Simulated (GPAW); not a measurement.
NaF (Villiaumite):

```xyz
2
Lattice="0.0000 2.3200 2.3200 2.3200 0.0000 2.3200 2.3200 2.3200 0.0000" Properties=species:S:1:pos:R:3 pbc="T T T"
Na    0.0000    0.0000    0.0000
F     2.3200    2.3200    2.3200
```

Program: GPAW 26.7.0. Alike in all runs: no spin polarisation; cell as given; smearing fermi-dirac 0.05 eV.

Q: Order these runs on this cell by their band gap on the k mesh, lowest first.
A. level LDA; potentials or basis the program's PAW data sets (release 1.2.1) made for this functional, pw; k mesh 10 × 10 × 10; cutoff (eV) 800; maxiter 150; band path GXWKGLUWLK,UX; band points 60
B. level HSE06; potentials or basis GPAW PAW data sets (gpaw-data 1.2.1), pw; k mesh 8 × 8 × 8; cutoff (eV) 600; maxiter 60; ranks 8
C. level PBEsol; potentials or basis PAW data sets generated in the run's folder for this functional, pw; k mesh 10 × 10 × 10; cutoff (eV) 800; maxiter 150; band path GXWKGLUWLK,UX; band points 60
D. level PW91; potentials or basis PAW data sets generated in the run's folder for this functional, pw; k mesh 10 × 10 × 10; cutoff (eV) 800; maxiter 150; band path GXWKGLUWLK,UX; band points 60
E. level revPBE; potentials or basis the program's PAW data sets (release 1.2.1) made for this functional, pw; k mesh 10 × 10 × 10; cutoff (eV) 800; maxiter 150; band path GXWKGLUWLK,UX; band points 60

A: A (5.94 eV), C (6.16 eV), D (6.36 eV), E (6.60 eV), B (8.44 eV).

Wall-clock times with 2 atoms in the input: LDA band structure, 29 s on one thread; PBEsol band structure, 32 s on one thread; PW91 band structure, 32 s on one thread; revPBE band structure, 32 s on one thread; HSE06 single point, 52 min on 8 MPI ranks. They ran on Arm Neoverse V2 or Intel Xeon Platinum 8259CL (Skylake/Cascade Lake). This isn't a like-for-like benchmark. The hosts were shared with other jobs, which can slow a run.
